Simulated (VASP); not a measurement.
Runs of VASP 6.6.1 on YbAg. Symmetry: Pm-3m, No. 221, cubic system. The conventional cell has a = 3.679 Å, b = 3.679 Å, c = 3.679 Å, α = 90.00°, β = 90.00°, γ = 90.00°. Yb (site symmetry m-3m) is surrounded by 8 Ag at 3.19 Å. Ag (site symmetry m-3m) has 8 Yb at 3.19 Å as nearest neighbours. 

```csv
task,level,cell,gap on the mesh (eV),pressure (GPa)
single point,r2SCAN,as given,none,-3.0
single point,PBE,as given,none,-0.5
electric field gradients,LDA,as given,none,-6.5
single point,PBEsol,"functional pbesol, volume scaled by 0.96",none,(a)
```

Alike in all rows: potentials or basis VASP PAW PBE potentials, release 64 (Yb, Ag); no spin polarisation; k mesh 11 × 11 × 11; cutoff (eV) 520; smearing fermi-dirac 0.05 eV.

Problem. Fill in the values left out.

Solution. (a) -2.2.

Caveats: without U or exact exchange the f levels are misplaced, which can shift volumes; the PAW data sets were made with another functional, which shifts forces and pressure a little (some runs).

A k mesh can miss the band edges, and the runs leave out spin-orbit coupling on Ag, Yb.

A gap of «none» marks a metal or a gap under the smearing width.

Timing: 4 timed runs behind this (inputs of 2 atoms) took 2.3 to 6.5 min of wall time each, on one MPI rank of Intel Xeon Platinum 8259CL (Skylake/Cascade Lake). For example: PBE single point, 3.2 min; r2SCAN single point, 6.5 min. The times give a sense of scale, and aren't a controlled comparison. The hosts were shared with other jobs, which can slow a run.
